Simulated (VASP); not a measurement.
# NbH2 (Fm-3m) in VASP: single point with PBE

Aim: the single point of NbH2 with PBE.

All numbers are computed with VASP 6.6.1; they aren't measurements. Logs are shortened: lines on timing, memory, paths and dates and some standing lists are left out, and cuts for length are marked.

**1. The crystal as given**

It takes space group Fm-3m (No. 225, cubic). The conventional cell has a = 4.563 Å, b = 4.563 Å, c = 4.563 Å, α = 90.00°, β = 90.00°, γ = 90.00°. Nb (site symmetry m-3m) is surrounded by 8 H at 1.98 Å. H (site symmetry -43m) is surrounded by 4 Nb at 1.98 Å.

**2. Single point, PBE**

Contents of INCAR:

```
ALGO = Fast
EDIFF = 1E-7
ENCUT = 520
GGA = PE
ISIF = 2
ISMEAR = -1
LASPH = True
LCHARG = True
LELF = True
LREAL = False
LVHAR = True
LWAVE = False
NBANDS = 14
NELM = 100
PREC = Accurate
SIGMA = 0.05
```

Contents of KPOINTS:

```
k-points
0
Gamma
  15 15 15
```

Contents of POSCAR:

```
NbH2
1.0
    0.0000000000      2.2815000000      2.2815000000
    2.2815000000      0.0000000000      2.2815000000
    2.2815000000      2.2815000000      0.0000000000
Nb H
1 2
Direct
    0.0000000000      0.0000000000      0.0000000000
    0.2500000000      0.2500000000      0.2500000000
    0.7500000000      0.7500000000      0.7500000000
```

Potentials or basis: VASP PAW PBE potentials, release 64 (Nb_sv, H).

Command:

```console
$ cat potpaw_PBE.64/Nb_sv/POTCAR potpaw_PBE.64/H/POTCAR > POTCAR
$ mpirun -np 1 vasp_std > vasp.out
```

OUTCAR:

```text
EDIFF = 1E-7
   ENCUT = 520
   GGA = PE
   ISIF = 2
   ISMEAR = -1
   LASPH = True
   LREAL = False
   NELM = 100
   PREC = Accurate

 ion  position               nearest neighbor table
   1  0.000  0.000  0.000-
   2  0.250  0.250  0.250-
   3  0.750  0.750  0.750-

  LATTYP: Found a face centered cubic cell.
 ALAT       =     4.5630000000

  Lattice vectors:

 A1 = (   0.0000000000,   2.2815000000,   2.2815000000)
 A2 = (   2.2815000000,   0.0000000000,   2.2815000000)
 A3 = (   2.2815000000,   2.2815000000,   0.0000000000)

Analysis of symmetry for initial positions (statically):
=====================================================================
 Subroutine PRICEL returns:
 Original cell was already a primitive cell.

 Routine SETGRP: Setting up the symmetry group for a
 face centered cubic supercell.

 Subroutine GETGRP returns: Found 48 space group operations
 (whereof 48 operations were pure point group operations)
 out of a pool of 48 trial point group operations.

The static configuration has the point symmetry O_h .

Analysis of symmetry for dynamics (positions and initial velocities):
=====================================================================
 Subroutine PRICEL returns:
 Original cell was already a primitive cell.

 Routine SETGRP: Setting up the symmetry group for a
 face centered cubic supercell.

 Subroutine GETGRP returns: Found 48 space group operations
 (whereof 48 operations were pure point group operations)
 out of a pool of 48 trial point group operations.

The dynamic configuration has the point symmetry O_h .

 Subroutine INISYM returns: Found 48 space group operations
 (whereof 48 operations are pure point group operations),
 and found     1 'primitive' translations

----------------------------------------------------------------------------------------

                                     Primitive cell

  volume of cell :      23.7515

  direct lattice vectors                    reciprocal lattice vectors
     0.000000000  2.281500000  2.281500000    -0.219154065  0.219154065  0.219154065
     2.281500000  0.000000000  2.281500000     0.219154065 -0.219154065  0.219154065
     2.281500000  2.281500000  0.000000000     0.219154065  0.219154065 -0.219154065

  length of vectors
     3.226528243  3.226528243  3.226528243     0.379585976  0.379585976  0.379585976

  position of ions in fractional coordinates (direct lattice)
     0.000000000  0.000000000  0.000000000
     0.250000000  0.250000000  0.250000000
     0.750000000  0.750000000  0.750000000

  ion indices of the primitive-cell ions
   primitive index   ion index
                 1           1
                 2           2
                 3           3

----------------------------------------------------------------------------------------

 KPOINTS: k-points

Automatic generation of k-mesh.
 Grid dimensions read from file:
 generate k-points for:   15   15   15

 Generating k-lattice:

  Cartesian coordinates                     Fractional coordinates (reciprocal lattice)
    -0.014610271  0.014610271  0.014610271     0.066666667  0.000000000  0.000000000
     0.014610271 -0.014610271  0.014610271     0.000000000  0.066666667  0.000000000
     0.014610271  0.014610271 -0.014610271     0.000000000  0.000000000  0.066666667

  Length of vectors
     0.025305732  0.025305732  0.025305732

  Shift w.r.t. Gamma in fractional coordinates (k-lattice)
     0.000000000  0.000000000  0.000000000

 Subroutine IBZKPT returns following result:
 ===========================================

 Found    120 irreducible k-points:

 Following reciprocal coordinates:
            Coordinates               Weight
  0.000000  0.000000  0.000000      1.000000
  0.066667  0.000000  0.000000      8.000000
  0.133333  0.000000  0.000000      8.000000
  0.200000  0.000000  0.000000      8.000000
  0.266667  0.000000  0.000000      8.000000
  0.333333  0.000000  0.000000      8.000000
[... 16 lines left out ...]
  0.133333  0.133333  0.000000      6.000000
  0.200000  0.133333  0.000000     24.000000
 [... further k-points ...]
   k-points           NKPTS =    120   k-points in BZ     NKDIM =    120   number of bands    NBANDS=     14
   number of dos      NEDOS =    301   number of ions     NIONS =      3
   total plane-waves  NPLWV =  13824
   dimension x,y,z NGX =    24 NGY =   24 NGZ =   24
   dimension x,y,z NGXF=    48 NGYF=   48 NGZF=   48
   ions per type =               1   2
   NGX,Y,Z   is equivalent  to a cutoff of  12.37, 12.37, 12.37 a.u.
   NGXF,Y,Z  is equivalent  to a cutoff of  24.73, 24.73, 24.73 a.u.
 SYSTEM =  unknown system
   PREC   = accura    normal or accurate (medium, high low for compatibility)
   ISTART =      0    job   : 0-new  1-cont  2-samecut
   ICHARG =      2    charge: 1-file 2-atom 10-const
   ISPIN  =      1    spin polarized calculation?
   LNONCOLLINEAR =      F non collinear calculations
   LSORBIT =      F    spin-orbit coupling
   LASPH  =      T    aspherical Exc in radial PAW
   ENCUT  =  520.0 eV  38.22 Ry    6.18 a.u.   6.00  6.00  6.00*2*pi/ulx,y,z
   NELM   =    100;   NELMIN=  2; NELMDL= -5     # of ELM steps
   EDIFF  = 0.1E-06   stopping-criterion for ELM
   LREAL  =      F    real-space projection
   EDIFFG = 0.1E-05   stopping-criterion for IOM
   NSW    =      0    number of steps for IOM
   IBRION =     -1    ionic relax: 0-MD 1-quasi-New 2-CG
   NFREE  =      0    steps in history (QN), initial steepest desc. (CG)
   ISIF   =      2    stress and relaxation
   ISYM   =      2    0-nonsym 1-usesym 2-fastsym
   POTIM  = 0.5000    time-step for ionic-motion
   TEBEG  =    0.0;   TEEND  =   0.0 temperature during run
   PSTRESS=    0.0 pullay stress
   NELECT =      15.0000    total number of electrons
   NUPDOWN=      -1.0000    fix difference up-down
   EMIN   =  10.00;   EMAX   =-10.00  energy-range for DOS
   EFERMI =   0.00;   METHOD = LEGACY
   ISMEAR =    -1;   SIGMA  =   0.05  broadening in eV -4-tet -1-fermi 0-gaus
   EFERMI_NEDOS =   21; number of points for ismear=-14 and -15
   IALGO  =     68    algorithm
   IMIX   =      4    mixing-type and parameters
     AMIX     =   0.40;   BMIX     =  1.00
     AMIX_MAG =   1.60;   BMIX_MAG =  1.00
  volume/ion in A,a.u.               =       7.92        53.43
  Fermi-wavevector in a.u.,A,eV,Ry     =   1.404564  2.654241 26.841563  1.972799
  Thomas-Fermi vector in A             =   2.527113
   LORBIT       =      0    0 simple, 1 ext, 2 COOP (PROOUT), +10 PAW based schemes
   GGA     = PE    functional components
   LHFCALC =     F    Hartree Fock is set to
   AEXX    =    0.0000 exact exchange contribution
   IVDW    =     0    specifies the selected vdW correction
   LEPSILON=     F    determine dielectric tensor
   LRPA    =     F    only Hartree local field effects (RPA)
 non-spin polarized calculation
 RMM-DIIS sequential band-by-band and
  energy-cutoff  :      520.00
  volume of cell :       23.75
 maximum number of plane-waves:       652
   NGX = 11   NGY = 11   NGZ = 11

 number of electron      15.0000000 magnetization

 Free energy of the ion-electron system (eV)
  ---------------------------------------------------
  ext. energy  EPLUGINS =         0.00000000
  ---------------------------------------------------
  free energy    TOTEN  =       -17.72743144 eV

  energy without entropy =      -17.71919313  energy(sigma->0) =      -17.72331229

 E-fermi :   9.9814     XC(G=0): -12.0206

 val. band max:        9.9768957120   @ k =  -0.4667   0.2667   0.1333
 cond. band min:       9.9847054297   @ k =  -0.4000   0.2667   0.0667
 fundamental gap:      0.0078097177
 Fermi energy:         9.9814498221

 k-point     1 :       0.0000    0.0000    0.0000
  band No.  band energies     occupation
      1     -45.4696      2.00000
      2     -21.2393      2.00000
      3     -21.2393      2.00000
      4     -21.2393      2.00000
      5      -0.7354      2.00000
      6       8.6274      2.00000
      7       8.6274      2.00000
      8       8.6274      2.00000
      9       8.7363      2.00000
     10      11.2226      0.00000
     11      11.2226      0.00000
     12      22.1585      0.00000
     13      23.3383      0.00000
     14      23.3383      0.00000

 k-point     2 :       0.0667    0.0000    0.0000
  band No.  band energies     occupation
      1     -45.4660      2.00000
      2     -21.2702      2.00000
      3     -21.2431      2.00000
      4     -21.2431      2.00000
      5      -0.6144      2.00000
      6       7.3771      2.00000
      7       8.6896      2.00000
      8       8.6896      2.00000
      9      10.1349      0.08886
     10      11.1703      0.00000
     11      11.1703      0.00000
     12      21.0840      0.00000
     13      23.5780      0.00000
     14      23.5795      0.00000

 k-point     3 :       0.1333    0.0000    0.0000
  band No.  band energies     occupation
      1     -45.4558      2.00000
      2     -21.3568      2.00000
      3     -21.2536      2.00000
      4     -21.2536      2.00000
      5      -0.2682      2.00000
      6       6.2655      2.00000
      7       8.8483      2.00000
      8       8.8483      2.00000
      9      11.0629      0.00000
     10      11.0629      0.00000
     11      11.6694      0.00000
     12      19.8089      0.00000
     13      24.2618      0.00000
     14      24.2621      0.00000

 k-point     4 :       0.2000    0.0000    0.0000
  band No.  band energies     occupation
      1     -45.4407      2.00000
      2     -21.4821      2.00000
      3     -21.2691      2.00000
      4     -21.2691      2.00000
      5       0.2451      2.00000
      6       5.3889      2.00000
      7       9.0104      2.00000
      8       9.0104      2.00000
      9      11.0384      0.00000
     10      11.0384      0.00000
     11      13.1611      0.00000
     12      18.8029      0.00000
     13      24.0425      0.00000
     14      25.2944      0.00000

 k-point     5 :       0.2667    0.0000    0.0000
  band No.  band energies     occupation
      1     -45.4232      2.00000
      2     -21.6229      2.00000
      3     -21.2868      2.00000
      4     -21.2868      2.00000
      5       0.8140      2.00000
      6       4.8086      2.00000
      7       9.0535      2.00000
      8       9.0535      2.00000
      9      11.2508      0.00000
     10      11.2508      0.00000
     11      14.3449      0.00000
[... 276 lines left out ...]
 k-point    22 :      -0.0667    0.0667    0.0000
  band No.  band energies     occupation
      1     -45.4602      2.00000
      2     -21.3136      2.00000
      3     -21.2596      2.00000
      4     -21.2446      2.00000
      5      -0.4170      2.00000
      6       6.6355      2.00000
      7       8.7825      2.00000
      8       8.8048      2.00000
      9      10.9682      0.00000
     10      11.1046      0.00000
     11      11.2207      0.00000
     12      20.3297      0.00000
     13      23.5590      0.00000
     14      24.1464      0.00000

 k-point    23 :       0.1333    0.1333    0.0000
  band No.  band energies     occupation
      1     -45.4512      2.00000
      2     -21.3577      2.00000
      3     -21.2772      2.00000
      4     -21.2772      2.00000
      5      -0.0996      2.00000
      6       5.8465      2.00000
      7       9.0306      2.00000
      8       9.0306      2.00000
      9      10.4180      0.00032
     10      11.4422      0.00000
     11      12.1777      0.00000
     12      20.0584      0.00000
     13      23.6517      0.00000
     14      23.6517      0.00000

 k-point    24 :       0.2000    0.1333    0.0000
  band No.  band energies     occupation
      1     -45.4399      2.00000
      2     -21.4396      2.00000
      3     -21.2966      2.00000
      4     -21.2924      2.00000
      5       0.3038      2.00000
      6       5.1973      2.00000
      7       9.1974      2.00000
      8       9.2451      2.00000
      9      10.1132      0.13384
     10      11.5425      0.00000
     11      13.2887      0.00000
     12      19.5700      0.00000
     13      23.5777      0.00000
     14      23.7657      0.00000

 [... further k-points ...]

------------------------ aborting loop because EDIFF is reached ----------------------------------------

  FORCE on cell =-STRESS in cart. coord.  units (eV):
  Direction    XX          YY          ZZ          XY          YZ          ZX
  --------------------------------------------------------------------------------------
  -------------------------------------------------------------------------------------
  Total       -0.1188288     -0.1188288     -0.1188288     -0.0000000     -0.0000000      0.0000000
  in kB       -8.0156877     -8.0156877     -8.0156877     -0.0000000     -0.0000000      0.0000000
  external PRESSURE =      -8.0156877 kB  Pullay stress =       0.0000000 kB

 VOLUME and BASIS-vectors are now :
 -----------------------------------------------------------------------------
  energy-cutoff  :      520.00
  volume of cell :       23.75
      direct lattice vectors                 reciprocal lattice vectors
     0.000000000  2.281500000  2.281500000    -0.219154065  0.219154065  0.219154065
     2.281500000  0.000000000  2.281500000     0.219154065 -0.219154065  0.219154065
     2.281500000  2.281500000  0.000000000     0.219154065  0.219154065 -0.219154065

 POSITION                                       TOTAL-FORCE (eV/Angst)
 -----------------------------------------------------------------------------------
      0.00000      0.00000      0.00000        -0.000000     -0.000000     -0.000000
      1.14075      1.14075      1.14075         0.000000     -0.000000     -0.000000
      3.42225      3.42225      3.42225        -0.000000      0.000000      0.000000
 -----------------------------------------------------------------------------------
    total drift:                               -0.000000      0.000000      0.000000

  FREE ENERGIE OF THE ION-ELECTRON SYSTEM (eV)
  ---------------------------------------------------
  free  energy   TOTEN  =       -17.7274314412 eV

  energy  without entropy=      -17.7191931304  energy(sigma->0) =      -17.72331229
```

It took 34 s on 1 thread of Intel Xeon Platinum 8488C (Sapphire Rapids), shared host; peak memory 0.16 GiB.

What came out:

```
Free energy            : -17.7274 eV
Pressure               : -0.8 GPa
Band gap on the k mesh : none (metal or under the smearing width)
```
